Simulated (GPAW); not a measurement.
Runs of GPAW 26.7.0 on TaRu. It takes space group P4/mmm (No. 123, tetragonal). Conventional cell: a = 3.053 Å, b = 3.053 Å, c = 3.389 Å, α = 90.00°, β = 90.00°, γ = 90.00°. Around Ta (site symmetry 4/mmm) lie 8 Ru at 2.74 Å and 4 Ta at 3.05 Å. Around Ru (site symmetry 4/mmm) lie 8 Ta at 2.74 Å and 4 Ru at 3.05 Å. 

```csv
task,level,potentials or basis,k mesh,cutoff (eV),smearing,band path,band points,kernel,response ecut,response k mesh,gap on the mesh (eV),pressure (GPa)
single point,PBEsol,"PAW data sets generated in the run's folder for this functional, pw",9 × 9 × 8,600,fermi-dirac 0.05 eV,-,-,-,-,-,none,(a)
band structure,LDA,"the program's PAW data sets (release 1.2.1) made for this functional, pw",7 × 7 × 6,600,fermi-dirac 0.05 eV,"GXMGZRAZ,XR,MA",80,-,-,-,-,-11.6
eps q,LDA,"the program's PAW data sets (release 1.2.1) made for this functional, pw",7 × 7 × 6,400,fermi-dirac 0.05 eV,-,-,ALDA,50 eV,12 × 12 × 11,none,-
energy-loss spectrum,LDA,"the program's PAW data sets (release 1.2.1) made for this functional, other valence, pw",7 × 7 × 6,400,fermi-dirac 0.05 eV,-,-,RPA,40 eV,15 × 15 × 14,none,-
single point,LDA,"the program's PAW data sets (release 1.2.1) made for this functional, pw",9 × 9 × 8,600,fermi-dirac 0.05 eV,-,-,-,-,-,none,-10.9
single point,SCAN,"GPAW PAW data sets (gpaw-data 1.2.1), pw",9 × 9 × 8,600,fermi-dirac 0.05 eV,-,-,-,-,-,none,-4.8
single point,r2SCAN,"GPAW PAW data sets (gpaw-data 1.2.1), pw",9 × 9 × 8,600,fermi-dirac 0.05 eV,-,-,-,-,-,none,0.4
single point,LDA,"the program's PAW data sets (release 1.2.1) made for this functional, pw",9 × 9 × 8,600,gaussian 0.05 eV,-,-,-,-,-,none,-10.9
```

Alike in all rows: no spin polarisation; cell as given.

Problem. Estimate the missing entries.

Solution. (a) -5.0.

Caveats: the PAW data sets were made with another functional, which shifts forces and pressure a little (some runs); the highest transitions drop out of the frequency grid (some runs); the Lanczos chain is short for so many electrons, so humps in the spectrum may be artefacts (some runs).

A k mesh can miss the band edges, and the runs leave out spin-orbit coupling on Ru, Ta.

A gap of «none» marks a metal or a gap under the smearing width.

Not every run made on this cell is shown here.

Run times: 8 timed runs behind this (inputs of 2 atoms) took 24 s to 5 min of wall time each (median 49 s), on one thread of various Arm Neoverse and Intel Xeon processors. Of these: PBEsol single point, 24 s; LDA single point (2 runs), 25 to 34 s each; LDA band structure, 37 s; r2SCAN single point, 61 s; SCAN single point, 69 s. Each time covers all that its run computed. The hosts were shared with other jobs, which can slow a run.
